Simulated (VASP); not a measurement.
## SnF2: relaxation of cell and atoms with PBE

Crystal: SnF2.

```
Sn F
1.0
     5.14648    0.00000    0.00000
     0.00000    5.27426    0.00000
     0.00000    0.00000    8.47235
Sn F
4 8
Cartesian
  1.2607 5.2490 1.0424
  1.3125 0.0253 5.2786
  3.8339 2.6624 7.4299
  3.8858 2.6118 3.1937
  2.6816 0.7141 8.1065
  5.0381 4.5601 3.8704
  0.1084 1.9230 0.3658
  2.4648 3.3513 4.6020
  2.0472 1.2762 2.5488
  0.5261 3.9981 6.7849
  4.6204 1.3609 5.9236
  3.0993 3.9133 1.6874
```

| Quantity | Value |
| --- | --- |
| Program | VASP 6.6.1 |
| Task | relaxation of cell and atoms |
| Functional | PBE |
| Potentials or basis | VASP PAW PBE potentials, release 64 (Sn_d, F) |
| Cutoff | 520 eV |
| k mesh | 6 × 5 × 3 |
| Occupations | gaussian, width 0.1 eV |
| Spin | no spin polarisation |
| Further INCAR settings | ALGO = Normal; EDIFF = 1e-07; IBRION = 2; POTIM = 0.3; EDIFFG = -0.005; NSW = 60; ISIF = 3 |

| Property | Result |
| --- | --- |
| Relaxed volume | 19.35 Å³/atom |
| Relaxed cell | a = 5.181 Å, b = 5.292 Å, c = 8.470 Å, α = 90.00°, β = 90.00°, γ = 90.00° |
| Space group after relaxing (to 0.05 Å) | P2_12_12_1 (No. 19) |
| Energy gained by relaxing | 0.3 meV/atom |
| Ionic steps | 33 |
| Pressure after relaxing | 0.0 GPa |
| Largest force after relaxing | 0.004 eV/Å |
| Band gap on the k mesh | 3.33 eV, indirect (least direct gap 3.91 eV) |

Forces on the atoms (eV/Å):
```
Sn   0.001 -0.004  0.000
Sn  -0.001  0.004  0.000
Sn   0.001  0.004  0.000
Sn  -0.001 -0.004  0.000
F   -0.001  0.002  0.002
F    0.001 -0.002  0.002
F   -0.001 -0.002 -0.002
F    0.001  0.002 -0.002
F   -0.001  0.002  0.003
F    0.001 -0.002  0.003
F   -0.001 -0.002 -0.003
F    0.001  0.002 -0.003
```

Step by step:
| step | energy change (eV) | largest force (eV/Å) | pressure (GPa) | volume (Å³) |
| --- | --- | --- | --- | --- |
| 1 | 0.0000 | 0.0091 | 0.16 | 229.97 |
| 2 | -0.0003 | 0.0165 | 0.06 | 230.35 |
| 3 | -0.0004 | 0.0295 | 0.00 | 230.59 |
| 4 | -0.0005 | 0.0254 | 0.00 | 230.73 |
| 5 | -0.0009 | 0.0141 | 0.00 | 231.13 |
| 6 | -0.0010 | 0.0288 | 0.02 | 231.94 |
| 7 | -0.0011 | 0.0214 | 0.00 | 231.61 |
| 8 | -0.0013 | 0.0180 | -0.01 | 231.85 |
| 9 | -0.0017 | 0.0101 | -0.07 | 232.59 |
| 10 | -0.0017 | 0.0124 | -0.09 | 232.82 |
| 11 | -0.0018 | 0.0124 | 0.01 | 232.69 |
| 12 | -0.0018 | 0.0092 | 0.00 | 232.70 |
| 13 | -0.0018 | 0.0078 | 0.00 | 232.68 |
| 14 | -0.0019 | 0.0086 | 0.00 | 232.61 |
| 15 | -0.0019 | 0.0207 | -0.01 | 232.46 |
| 16 | -0.0019 | 0.0136 | -0.01 | 232.54 |
| 17 | -0.0020 | 0.0129 | 0.00 | 232.51 |
| 18 | -0.0021 | 0.0111 | 0.02 | 232.41 |
| 19 | -0.0022 | 0.0095 | 0.06 | 232.22 |
| 20 | -0.0021 | 0.0213 | 0.13 | 231.83 |
| 21 | -0.0022 | 0.0148 | 0.10 | 232.03 |
| 22 | -0.0022 | 0.0134 | 0.09 | 232.04 |
| 23 | -0.0023 | 0.0106 | 0.07 | 232.06 |
| 24 | -0.0024 | 0.0126 | 0.04 | 232.10 |
| 25 | -0.0025 | 0.0204 | -0.02 | 232.19 |
| 26 | -0.0025 | 0.0182 | -0.01 | 232.19 |
| 27 | -0.0027 | 0.0123 | -0.01 | 232.18 |
| 28 | -0.0029 | 0.0090 | 0.01 | 232.17 |
| 29 | -0.0030 | 0.0071 | 0.00 | 232.21 |
| 30 | -0.0031 | 0.0077 | -0.02 | 232.28 |
| 31 | -0.0031 | 0.0079 | -0.02 | 232.29 |
| 32 | -0.0031 | 0.0075 | 0.03 | 232.18 |
| 33 | -0.0031 | 0.0041 | 0.02 | 232.21 |

Final structure:
```cif
data_structure
_symmetry_space_group_name_H-M 'P 1'
_symmetry_Int_Tables_number 1
_cell_length_a 5.1807
_cell_length_b 5.2917
_cell_length_c 8.4705
_cell_angle_alpha 90.000
_cell_angle_beta 90.000
_cell_angle_gamma 90.000
_cell_volume 232.21
loop_
_atom_site_label
_atom_site_type_symbol
_atom_site_fract_x
_atom_site_fract_y
_atom_site_fract_z
_atom_site_occupancy
Sn1 Sn 0.24450 0.99860 0.12463 1
Sn2 Sn 0.25550 0.00140 0.62463 1
Sn3 Sn 0.74450 0.50140 0.87537 1
Sn4 Sn 0.75550 0.49860 0.37537 1
F1 F 0.51132 0.13734 0.95313 1
F2 F 0.98868 0.86266 0.45313 1
F3 F 0.01132 0.36266 0.04687 1
F4 F 0.48868 0.63734 0.54687 1
F5 F 0.39807 0.25116 0.29749 1
F6 F 0.10193 0.74884 0.79749 1
F7 F 0.89807 0.24884 0.70251 1
F8 F 0.60193 0.75116 0.20251 1
```

Levels at points of the mesh, in eV from the valence-band top:
```csv
k point,band 54,band 55,band 56,band 57,band 58,band 59
"(0.00, 0.00, 0.00)",-1.02,-0.96,0.00,4.42,4.45,4.64
"(0.50, 0.00, 0.00)",-1.31,-0.61,-0.61,3.61,3.61,5.07
```

It took 31 min on 4 MPI ranks on Intel(R) Xeon(R) 6975P-C (Granite Rapids), on a shared host, peak memory 0.48 GiB a rank.

Caveat: spin-orbit coupling is left out, which moves the levels of the heavy elements; an odd mesh through Γ misses points on the zone boundary, where band edges often lie. Zero-point motion and thermal expansion aren't in these numbers.
